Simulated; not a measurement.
The system is TiRh.

```
Rh Ti
1.0
     3.11520    0.00000    0.00000
     0.00000    3.11520    0.00000
     0.00000    0.00000    3.11520
Rh Ti
1 1
Cartesian
  0.0000 0.0000 0.0000
  1.5576 1.5576 1.5576
```

The cell comes from a database or a generator and needn't be the stable form of this composition.

| Item | Value |
| --- | --- |
| Program | unnamed code |
| Task | relaxation of cell and atoms |
| Functional | BLYP |
| Dispersion | D3(BJ) |
| Potentials or basis | built-in PAW |
| Cutoff | 420 eV (not typed: the program's choice for these potentials) |
| k mesh | 9 × 9 × 9 |
| Occupations | fermi-dirac, width 0.05 eV |
| Spin | no spin polarisation |

At the start: volume 15.12 Å³/atom.

Question: How do energy, volume and symmetry change on relaxing?

Answer: It ends after 5 steps and the volume is 14.29 Å³/atom (-5.4 %); space group Pm-3m (No. 221, to 0.05 Å).

Step by step:
```csv
step,energy change (eV),largest force (eV/Å),volume (Å³)
1,0.0000,0.0000,30.23
2,-0.0083,0.0000,27.18
3,-0.0563,0.0000,28.72
4,-0.0568,0.0000,28.58
5,-0.0561,0.0000,28.58
```

Final structure:
```yaml
crystal:
  lattice:
    - [3.05756, 0.00000, 0.00000]
    - [0.00000, 3.05756, 0.00000]
    - [0.00000, 0.00000, 3.05756]
  atoms:
    - { symbol: Rh, position: [0.00000, 0.00000, 0.00000] }
    - { symbol: Ti, position: [0.50000, 0.50000, 0.50000] }
```

Caveat: the plane-wave basis is chosen anew once the cell has moved, so the energies of steps on either side of that aren't comparable; pairwise dispersion overbinds metals, which lowers pressure and volume; the PAW data sets come from PBE, with cores solved anew for the run's functional, which leaves a small shift of forces and pressure.

Time and hardware: the BLYP+D3(BJ) cell relaxation behind this (2 atoms in its input) took 3.4 s of wall time on 2 threads of Arm Neoverse V2, with a peak memory of 0.31 GiB. The command was `dft run input.yaml --threads 2 --pin off --max-ram 5632MiB --backend cpu --events-out ev --progress --plain --runs-dir out`. The host was shared, so the time is rough. The program was a development build.
